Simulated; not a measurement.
# Several inputs for Li8PbO6

Cell: a COD entry, its atoms then relaxed with PBE in this cell.

Space group R-3:H (No. 148); a = 5.5430, c = 15.6300 Å, γ = 120.00°.

```
site  Wyckoff  site symmetry       x       y       z
 Li1       6c             3.  0.0000  0.0000  0.3488
 Li3      18f              1  0.3165  0.3531  0.4545
  Pb       3a            -3.  0.0000  0.0000  0.0000
   O      18f              1  0.6806  0.6603  0.4177
```

One atom of each set is listed; the run and its k-mesh use a cell of 15 atoms with edges of 6.11, 6.11, 6.11 Å.

Reference run. All values are calculated (DFT, PBE, plane waves and PAW, scalar-relativistic, 420 eV cutoff, Γ-centred 4×4×4 k-points, Fermi–Dirac smearing 0.02 eV), not measured.

It gives V_zz (10²¹ V/m²) O 6.64 (η 0.11), Pb -3.88 (η 0.00), among others. Each of these runs changes the input as listed (caps on SCF iterations aside):

A. total_charge: not typed → 1; scf.initial_density.chi_scale: not typed → 0.3; hamiltonian.dispersion: not typed → d3bj
B. scf.occupations.method: fermi_dirac → cold; scf.occupations.width: 0.02 → 0.001

(1) Which of these changes matter for the gradients?

Results:

(1) 

```csv
run,O V_zz (η),Pb V_zz (η),"largest change of a gradient tensor, all atoms",note
A,7.21 (0.18),-4.06 (0.00),1.20,converged; cell charge +1 on a uniform background; no gap left; odd number of electrons without spin polarisation
B,6.64 (0.11),-3.88 (0.00),0.00,converged
```

Run A moves them most, on O (V_zz from 6.64 to 7.21).

In run A the shift comes from total_charge: the other keys steer the path to self-consistency or leave the density as it is.

On the reference run: Spin–orbit coupling is left out, which by the program's warning shifts gradients at and beside heavy atoms such as Pb by some per cent, and by up to a factor of two. With these PAW files V_zz is typically within 2 to 3 % of all-electron values, but misses above 10 % occur on Li.

Timing: 3 timed runs behind this (inputs of 15 atoms) needed 9.9 to 23 s of wall time each, on one thread of Arm Neoverse V2. Launch command: `dft run input.yaml --threads 1 --pin off --max-ram 3072MiB --backend cpu --events-out ev --progress --plain --runs-dir out`. The hosts were shared, so the times are rough. The program was a development build.
